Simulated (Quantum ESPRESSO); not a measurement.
**LaSb: zone-centre phonons under several settings**

```
CELL_PARAMETERS angstrom
0.00000 3.24500 3.24500
3.24500 0.00000 3.24500
3.24500 3.24500 0.00000
ATOMIC_POSITIONS crystal
La 0.00000 0.00000 0.00000
Sb 0.50000 0.50000 0.50000
```

All runs used Quantum ESPRESSO 7.5; k mesh 7 × 7 × 7; relaxed cell; no spin polarisation; cutoff 612 eV; occupations cold, width 0.2 eV.

```csv
level,potentials,volume (Å³/atom),lowest optical mode without the field (cm⁻¹)
LDA,GBRV 1.5 LDA,32.74,122
PBE,GBRV 1.5 PBE,35.07,110
PBEsol,GBRV 1.5 PBEsol,33.54,119
AM05,GBRV 1.5 PBE,?,?
WC,GBRV 1.5 PBE,33.63,119
BLYP,GBRV 1.5 PBE,37.15,100
vdW-DF-cx,GBRV 1.5 PBE,33.72,120
```

Task: What stands in the row left open?

Result: Volume 33.66 Å³/atom; lowest optical mode without the field 118 cm⁻¹.

Caveats: the potentials were made for another functional, which shifts forces and pressure (some runs).

For the row left open. Caveat: the potentials were made for another functional, which shifts forces and pressure.

Time and hardware: 7 timed runs behind this needed 3.1 to 5.4 min of wall time each (median 3.4 min), on 4 MPI ranks of Arm Neoverse V2. Of these: LDA phonon run, 3.1 min; vdW-DF-cx phonon run, 5.4 min. The times give a sense of scale, and aren't a controlled comparison. The hosts were shared with other jobs, which can slow a run.
